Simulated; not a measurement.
## ZnS: Mg on a Zn site

The calculation used DFT PBE, scalar-relativistic, plane waves, PAW. Settings: 420 eV cutoff, 2×2×2 k-mesh, shifted by half a step, Gaussian smearing of 0.01 eV, collinear spin in charge +1, -1 alone.

Host crystal, relaxed:

```
CELL_PARAMETERS angstrom
0.00000 2.72115 2.72115
2.72115 0.00000 2.72115
2.72115 2.72115 0.00000
ATOMIC_POSITIONS crystal
Zn 0.00000 0.00000 0.00000
S 0.25000 0.25000 0.25000
```

Supercell of 32 atoms, rows in host cell vectors: 1 1 -3; 1 1 1; 1 -3 1. Atoms relax at the host's cell, keeping the symmetry that the supercell leaves at the site. The cell is small, so energies carry finite-size errors of tenths of an eV. The host's Kohn–Sham gap is 2.02 eV. Atoms are taken from and returned to the elements' standard states. Charged cells are corrected for image charges with the computed static dielectric tensor (mean 9.4) and aligned with the host's potential at far atoms (alignment terms reach 0.19 eV; the program doubts the alignment in some charges, where it is up to 0.19 eV). No band-filling term is added, and the Fermi level counts from the host's valence band top.

Defect: Mg on a Zn site set at (0.000, 0.000, 0.000) of the host cell. Before relaxation its nearest neighbours are 4 S at 2.36 Å.

```tsv
charge	E_f at the valence band top (eV)	over the neutral state (eV)	moment (μB)	largest move (Å)	atoms near the site
+1	-0.62	0.51	1.00	0.08	4 S at 2.44 Å
0	-1.13	0.00	0.00	0.08	4 S at 2.44 Å
-1	2.27	3.40	0.50	0.07	4 S at 2.43 Å
```

Among the charges computed the stable one is 0 at the valence band top and stays so across the gap. In charge +1, -1 the extra carrier would gain by moving to a band edge of the host, so it isn't bound in the gap. In charge +1, -1 the cell has partly filled bands: a level of the defect may be part filled, the carrier may sit in the host's bands, or levels may cross between the k points, so transitions that involve it are doubtful. Fractional moments come from partly filled bands of the small cell.

Cost: 7 of the runs behind this (inputs of 2 to 32 atoms) needed 5.3 to 87 s of wall time each (median 25 s), on 1 to 10 threads of Arm Neoverse V1 or Intel Xeon Platinum 8259CL (Skylake/Cascade Lake), where recorded. Among them: PBE single point, 16 s on 4 threads; PBE relaxation (3 runs), 51 to 87 s each on 4 threads. Launch command of the longest: `dft run input.yaml --threads 4 --pin off --max-ram 6144MiB --backend cpu --events-out ev --progress --plain --runs-dir out`. The times give a sense of scale, and aren't a controlled comparison. Some machines were shared, so the times are rough. The program was a development build.
